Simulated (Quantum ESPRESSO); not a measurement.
# LaSb (Fm-3m) in Quantum ESPRESSO: settings compared, part 2 of 2

Quantum ESPRESSO 7.5.

**3. Single point, LDA, 32.12 Å³/atom**

pw.in

```
&CONTROL
  calculation = 'scf'
  prefix = 'pwscf'
  outdir = './tmp'
  pseudo_dir = './pseudo'
  tstress = .true.
  disk_io = 'nowf'
/
&SYSTEM
  ibrav = 0
  nat = 2
  ntyp = 2
  ecutwfc = 45
  ecutrho = 360
  nbnd = 20
  occupations = 'smearing'
  smearing = 'fd'
  degauss = 0.00367493
/
&ELECTRONS
  conv_thr = 4d-10
  electron_maxstep = 120
  mixing_beta = 0.5
/
ATOMIC_SPECIES
La   138.9055 la_lda_v1.uspp.F.UPF
Sb   121.7600 sb_lda_v1.4.uspp.F.UPF
CELL_PARAMETERS angstrom
   0.0000000000    3.1787569228    3.1787569228
   3.1787569228    0.0000000000    3.1787569228
   3.1787569228    3.1787569228    0.0000000000
ATOMIC_POSITIONS crystal
La     0.0000000000    0.0000000000    0.0000000000
Sb     0.5000000000    0.5000000000    0.5000000000
K_POINTS automatic
7 7 7 0 0 0
```

Potentials or basis: GBRV 1.5 LDA.

Launch:

```bash
OMP_NUM_THREADS=1 mpirun -n 2 pw.x -nk 2 -in pw.in > pw.out
```

pw.out:

```text
This program is part of the open-source Quantum ESPRESSO suite
     for quantum simulation of materials; please cite
[... 13 lines left out ...]
     --------------------
     sticks:   dense  smooth     PW     G-vecs:    dense   smooth      PW
     Sum        1789     889    265                50237    17573    2891

     Using Slab Decomposition

     bravais-lattice index     =            0
     lattice parameter (alat)  =       8.4952  a.u.
     unit-cell volume          =     433.5094 (a.u.)^3
     number of atoms/cell      =            2
     number of atomic types    =            2
     number of electrons       =        26.00
     number of Kohn-Sham states=           20
     kinetic-energy cutoff     =      45.0000  Ry
     charge density cutoff     =     360.0000  Ry
     scf convergence threshold =      4.0E-10
     mixing beta               =       0.5000
     number of iterations used =            8  plain     mixing
     Exchange-correlation=  SLA  PZ   NOGX NOGC
                           (   1   1   0   0   0   0   0)

     celldm(1)=   8.495153  celldm(2)=   0.000000  celldm(3)=   0.000000
     celldm(4)=   0.000000  celldm(5)=   0.000000  celldm(6)=   0.000000

     crystal axes: (cart. coord. in units of alat)
               a(1) = (   0.000000   0.707107   0.707107 )
               a(2) = (   0.707107   0.000000   0.707107 )
               a(3) = (   0.707107   0.707107   0.000000 )

     reciprocal axes: (cart. coord. in units 2 pi/alat)
               b(1) = ( -0.707107  0.707107  0.707107 )
               b(2) = (  0.707107 -0.707107  0.707107 )
               b(3) = (  0.707107  0.707107 -0.707107 )

     PseudoPot. # 1 for La read from file:
     la_lda_v1.uspp.F.UPF
     Pseudo is Ultrasoft + core correction, Zval = 11.0
[... 79 lines left out ...]
     Davidson diagonalization with overlap
     ethr =  1.00E-02,  avg # of iterations =  2.1

     negative rho (up, down):  7.509E-02 0.000E+00
[... 85 lines left out ...]
     iteration # 11     ecut=    45.00 Ry     beta= 0.50
     Davidson diagonalization with overlap
     ethr =  1.39E-11,  avg # of iterations =  3.2

     negative rho (up, down):  6.256E-02 0.000E+00

     End of self-consistent calculation

          k = 0.0000 0.0000 0.0000 (  2229 PWs)   bands (ev):

   -22.0502 -17.2236 -17.2236 -17.1891 -17.1891 -17.1891  -5.5905  -5.5905
    -5.5905   1.1793  10.6219  10.6219  10.6219  11.6042  11.6042  11.6042
    12.4385  12.4386  12.5542  13.0245

          k = 0.1010 0.1010-0.1010 (  2181 PWs)   bands (ev):
[... 85 lines left out ...]
   -22.0227 -17.2225 -17.2125 -17.1898 -17.1853 -17.1852  -5.8900  -5.7584
    -5.7004   1.8894   8.9102   9.1810   9.7966  10.7630  12.7504  12.7773
    12.8519  12.8666  12.9853  13.0950

          k = 0.4041 0.2020 0.0000 (  2203 PWs)   bands (ev):

   -22.0291 -17.2246 -17.2214 -17.1890 -17.1869 -17.1866  -5.8702  -5.6985
    -5.6195   2.1160   7.8876   9.1255   9.3586  11.5167  12.6579  12.7102
    12.7628  12.8872  12.9551  13.0297

          k =-0.2020-0.4041 0.6061 (  2218 PWs)   bands (ev):
[... 13 lines left out ...]
   -22.0218 -17.2246 -17.2148 -17.1882 -17.1871 -17.1852  -5.8319  -5.8260
    -5.6935   2.1561   8.3214   8.9327   9.0711  11.9598  12.4341  12.7927
    12.8275  12.8901  12.9850  12.9966

     the Fermi energy is    10.2975 ev

!    total energy              =    -286.96710389 Ry
     estimated scf accuracy    <          1.5E-10 Ry
     smearing contrib. (-TS)   =      -0.00023325 Ry
     internal energy E=F+TS    =    -286.96687064 Ry

     The total energy is F=E-TS. E is the sum of the following terms:
     one-electron contribution =     -92.83823604 Ry
     hartree contribution      =      60.23720558 Ry
     xc contribution           =     -92.38976157 Ry
     ewald contribution        =    -161.97607861 Ry

     convergence has been achieved in  11 iterations

     Computing stress (Cartesian axis) and pressure

     negative rho (up, down):  6.256E-02 0.000E+00
          total   stress  (Ry/bohr**3)                   (kbar)     P=       12.60
   0.00008567   0.00000000  -0.00000000           12.60        0.00       -0.00
   0.00000000   0.00008567   0.00000000            0.00       12.60        0.00
  -0.00000000   0.00000000   0.00008567           -0.00        0.00       12.60

=------------------------------------------------------------------------------=
   JOB DONE.
=------------------------------------------------------------------------------=
```

Wall time 16 s (2 MPI ranks of Intel Xeon 6975P-C (Granite Rapids), shared host); peak memory 0.62 GiB.

What came out:

```yaml
Free_energy: -3904.3864 eV
Pressure: 1.3 GPa
Band_gap_on_the_k_mesh: none (metal or under the smearing width)
```

**4. Single point, LDA, 32.80 Å³/atom**

Edit pw.in of step 3 so:

```diff
@@ -28,5 +28,5 @@
 CELL_PARAMETERS angstrom
-   0.0000000000    3.1787569228    3.1787569228
-   3.1787569228    0.0000000000    3.1787569228
-   3.1787569228    3.1787569228    0.0000000000
+   0.0000000000    3.2011432725    3.2011432725
+   3.2011432725    0.0000000000    3.2011432725
+   3.2011432725    3.2011432725    0.0000000000
 ATOMIC_POSITIONS crystal
```

Launch:

```bash
OMP_NUM_THREADS=1 mpirun -n 2 pw.x -nk 2 -in pw.in > pw.out
```

Run time: 15 s. Hardware: 2 MPI ranks of Intel Xeon 6975P-C (Granite Rapids), shared host; peak memory 0.62 GiB.

Results (log left out):

```yaml
Free_energy: -3904.3923 eV
Pressure: -0.1 GPa
Band_gap_on_the_k_mesh: none (metal or under the smearing width)
```

**5. Single point, LDA, 33.49 Å³/atom**

Edit pw.in of step 4 so:

```diff
@@ -28,5 +28,5 @@
 CELL_PARAMETERS angstrom
-   0.0000000000    3.2011432725    3.2011432725
-   3.2011432725    0.0000000000    3.2011432725
-   3.2011432725    3.2011432725    0.0000000000
+   0.0000000000    3.2232208203    3.2232208203
+   3.2232208203    0.0000000000    3.2232208203
+   3.2232208203    3.2232208203    0.0000000000
 ATOMIC_POSITIONS crystal
```

Launch:

```bash
OMP_NUM_THREADS=1 mpirun -n 2 pw.x -nk 2 -in pw.in > pw.out
```

Run time: 15 s. Hardware: 2 MPI ranks of Intel Xeon 6975P-C (Granite Rapids), shared host; peak memory 0.64 GiB.

It converged, with:

| Quantity | Value |
| --- | --- |
| Free energy | -3904.3874 eV |
| Pressure | -1.3 GPa |
| Band gap on the k mesh | none (metal or under the smearing width) |

**6. Single point, LDA, 34.17 Å³/atom**

Edit pw.in of step 5 so:

```diff
@@ -28,5 +28,5 @@
 CELL_PARAMETERS angstrom
-   0.0000000000    3.2232208203    3.2232208203
-   3.2232208203    0.0000000000    3.2232208203
-   3.2232208203    3.2232208203    0.0000000000
+   0.0000000000    3.2450000000    3.2450000000
+   3.2450000000    0.0000000000    3.2450000000
+   3.2450000000    3.2450000000    0.0000000000
 ATOMIC_POSITIONS crystal
```

Potentials or basis: GBRV 1.5 LDA.

Launch:

```bash
OMP_NUM_THREADS=1 mpirun -n 2 pw.x -nk 2 -in pw.in > pw.out
```

Run time: 15 s. Hardware: 2 MPI ranks of Intel Xeon 6975P-C (Granite Rapids), shared host; peak memory 0.64 GiB.

Results (log left out):

```
Free energy            : -3904.3725 eV
Pressure               : -2.4 GPa
Band gap on the k mesh : none (metal or under the smearing width)
```

**7. Single point, LDA, 34.85 Å³/atom**

Edit pw.in of step 6 so:

```diff
@@ -28,5 +28,5 @@
 CELL_PARAMETERS angstrom
-   0.0000000000    3.2450000000    3.2450000000
-   3.2450000000    0.0000000000    3.2450000000
-   3.2450000000    3.2450000000    0.0000000000
+   0.0000000000    3.2664906925    3.2664906925
+   3.2664906925    0.0000000000    3.2664906925
+   3.2664906925    3.2664906925    0.0000000000
 ATOMIC_POSITIONS crystal
```

Launch:

```bash
OMP_NUM_THREADS=1 mpirun -n 2 pw.x -nk 2 -in pw.in > pw.out
```

Run time: 16 s. Hardware: 2 MPI ranks of Intel Xeon 6975P-C (Granite Rapids), shared host; peak memory 0.64 GiB.

Results (log left out):

```yaml
Free_energy: -3904.3487 eV
Pressure: -3.4 GPa
Band_gap_on_the_k_mesh: none (metal or under the smearing width)
```

**8. Single point, LDA, 35.54 Å³/atom**

Edit pw.in of step 7 so:

```diff
@@ -28,5 +28,5 @@
 CELL_PARAMETERS angstrom
-   0.0000000000    3.2664906925    3.2664906925
-   3.2664906925    0.0000000000    3.2664906925
-   3.2664906925    3.2664906925    0.0000000000
+   0.0000000000    3.2877022654    3.2877022654
+   3.2877022654    0.0000000000    3.2877022654
+   3.2877022654    3.2877022654    0.0000000000
 ATOMIC_POSITIONS crystal
```

Launch:

```bash
OMP_NUM_THREADS=1 mpirun -n 2 pw.x -nk 2 -in pw.in > pw.out
```

Wall time 18 s (2 MPI ranks of Intel Xeon 6975P-C (Granite Rapids), shared host); peak memory 0.66 GiB.

It converged, with:

- Free energy: -3904.3170 eV
- Pressure: -4.3 GPa
- Band gap on the k mesh: none (metal or under the smearing width)

**9. Single point, LDA, 36.22 Å³/atom**

Edit pw.in of step 8 so:

```diff
@@ -28,5 +28,5 @@
 CELL_PARAMETERS angstrom
-   0.0000000000    3.2877022654    3.2877022654
-   3.2877022654    0.0000000000    3.2877022654
-   3.2877022654    3.2877022654    0.0000000000
+   0.0000000000    3.3086436088    3.3086436088
+   3.3086436088    0.0000000000    3.3086436088
+   3.3086436088    3.3086436088    0.0000000000
 ATOMIC_POSITIONS crystal
```

Potentials or basis: GBRV 1.5 LDA.

Launch:

```bash
OMP_NUM_THREADS=1 mpirun -n 2 pw.x -nk 2 -in pw.in > pw.out
```

Run time: 17 s. Hardware: 2 MPI ranks of Intel Xeon 6975P-C (Granite Rapids), shared host; peak memory 0.68 GiB.

The run converged. Its results:

```yaml
Free_energy: -3904.2782 eV
Pressure: -5.1 GPa
Band_gap_on_the_k_mesh: none (metal or under the smearing width)
```

**10. Equation of state, LDA**

Potentials or basis: GBRV 1.5 LDA.

No new run: the results of the series are fitted here.

Results:

| Quantity | Value |
| --- | --- |
| Equilibrium volume | 32.82 Å³/atom |
| Bulk modulus | 62 GPa |
| Pressure derivative of the bulk modulus | 4.3 |

Energy against volume, from the lowest point:
| volume (Å³/atom) | energy (meV/atom) |
| --- | --- |
| 32.120 | 3.00 |
| 32.803 | 0.00 |
| 33.487 | 2.48 |
| 34.170 | 9.94 |
| 34.853 | 21.83 |
| 35.537 | 37.66 |
| 36.220 | 57.08 |

**11. The reference run**

An earlier run on the cell as given: functional PBEsol; potentials or basis GBRV 1.5 PBEsol; cutoff 612 eV; density cutoff 4898 eV; k mesh 7 × 7 × 7; occupations fermi-dirac, width 0.05 eV; no spin polarisation.

* Pressure: -1.0 GPa
* Band gap on the k mesh: none (metal or under the smearing width)

**12. Overview**

| task | level | potentials or basis | form of the LDA correlation | gap on the mesh (eV) | pressure (GPa) |
| --- | --- | --- | --- | --- | --- |
| band structure | PBEsol | GBRV 1.5 PBEsol | - | none | -1.0 |
| equation of state | LDA | GBRV 1.5 LDA | PZ81 | - | - |
| single point | PBEsol | GBRV 1.5 PBEsol | - | none | -1.0 |

Alike in all rows: no spin polarisation; cell as given; k mesh 7 × 7 × 7; cutoff (eV) 612; smearing fermi-dirac 0.05 eV.

Caveats: some levels on the path didn't converge (some runs); spin-orbit coupling is left out, which moves the levels of the heavy elements (some runs).

Absolute energies hang on the potentials; compare differences alone.
